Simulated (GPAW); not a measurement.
Crystal: InAg3.

```
In Ag
1.0
     4.14400    0.00000    0.00000
     0.00000    4.14400    0.00000
     0.00000    0.00000    4.14400
In Ag
1 3
Direct
  0.00000 0.00000 0.00000
  0.50000 0.50000 0.00000
  0.50000 0.00000 0.50000
  0.00000 0.50000 0.50000
```

| Property | Result |
| --- | --- |
| Program | GPAW 26.7.0 |
| Task | relaxation of cell and atoms |
| Functional | PBEsol |
| Dispersion | D3 |
| Potentials or basis | PAW data sets generated in the run's folder for this functional |
| Cutoff | 600 eV |
| Basis | pw |
| k mesh | 6 × 6 × 6 |
| Occupations | fermi-dirac, width 0.05 eV |
| Spin | no spin polarisation |

At the start: pressure -4.3 GPa; volume 17.79 Å³/atom.

How do energy, volume and symmetry change on relaxing?

Over 4 steps the energy falls by 10.2 meV/atom and the volume is 17.07 Å³/atom (-4.0 %); space group Pm-3m (No. 221, to 0.05 Å).

Step by step:
```tsv
step	energy change (eV)	largest force (eV/Å)	pressure (GPa)	volume (Å³)
1	0.0000	0.0000	-4.29	71.16
2	-0.0092	0.0000	-3.82	70.80
3	-0.0404	0.0000	0.38	68.05
4	-0.0406	0.0000	-0.03	68.28
```

Final structure:
```
In Ag
1.0
     4.08729    0.00000    0.00000
     0.00000    4.08729    0.00000
     0.00000    0.00000    4.08729
In Ag
1 3
Direct
  0.00000 0.00000 0.00000
  0.50000 0.50000 0.00000
  0.50000 0.00000 0.50000
  0.00000 0.50000 0.50000
```

Caveat: the real-space grid changes only in steps as the cell moves; pairwise dispersion overbinds metals, which lowers pressure and volume.

Timing: the PBEsol+D3 cell relaxation behind this (4 atoms in its input) took 2.8 min of wall time on one thread of Arm Neoverse V1. The host was shared, so the time is rough.
